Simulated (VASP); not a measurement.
TiRh under changes of volume

One of the cells (15.254 Å³/atom); the others are scaled copies at fixed shape and fractional positions:

```
CELL_PARAMETERS angstrom
3.00779 0.00000 0.00000
0.00000 3.00779 0.00000
0.00000 0.00000 3.37219
ATOMIC_POSITIONS crystal
Rh 0.00000 0.00000 0.00000
Ti 0.50000 0.50000 0.50000
```

```yaml
Program: VASP 6.6.1
Functional: PBEsol
Potentials_or_basis: VASP PAW PBE potentials, release 64 (Rh_pv, Ti_sv)
Cutoff: 520 eV
k_mesh: 9 × 9 × 8
Occupations: fermi-dirac, width 0.05 eV
Spin: no spin polarisation
```

| volume (Å³/atom) | energy over the lowest point (meV/atom) | pressure (GPa) |
| --- | --- | --- |
| 14.057 | ? | ? |
| 14.356 | 0.00 | 1.2 |
| 14.656 | 1.61 | -3.0 |
| 15.254 | 26.45 | -10.1 |
| 15.553 | 48.16 | -13.1 |
| 15.852 | 75.21 | -15.8 |

Question: What does the run at 14.057 Å³/atom give?

Answer: Energy over the lowest point 6.73 meV/atom; pressure 6.0 GPa.

Worked out: A Birch-Murnaghan fit of order 3 (a polynomial in V^(-2/3)) to the other rows has its minimum at 14.44 Å³/atom with B0 = V·E''(V) = 209 GPa and B' = 4.4 at fixed shape and positions, which overstates the stiffness. It gives 6.76 meV/atom at 14.057 Å³/atom, against the run's 6.73, and -dE/dV = 6.0 GPa, against 6.0.

Energies are extrapolated to zero smearing.

Caveats: the PAW data sets were made with another functional, which shifts forces and pressure a little.

Run times: 6 timed runs behind this (PBEsol equation of state; inputs of 2 atoms) took 36 to 72 s of wall time each (median 49 s), on one MPI rank of Intel Xeon Platinum 8175M (Skylake/Cascade Lake). Launch command: `mpirun -np 1 vasp_std > vasp.out`. The hosts were shared with other jobs.
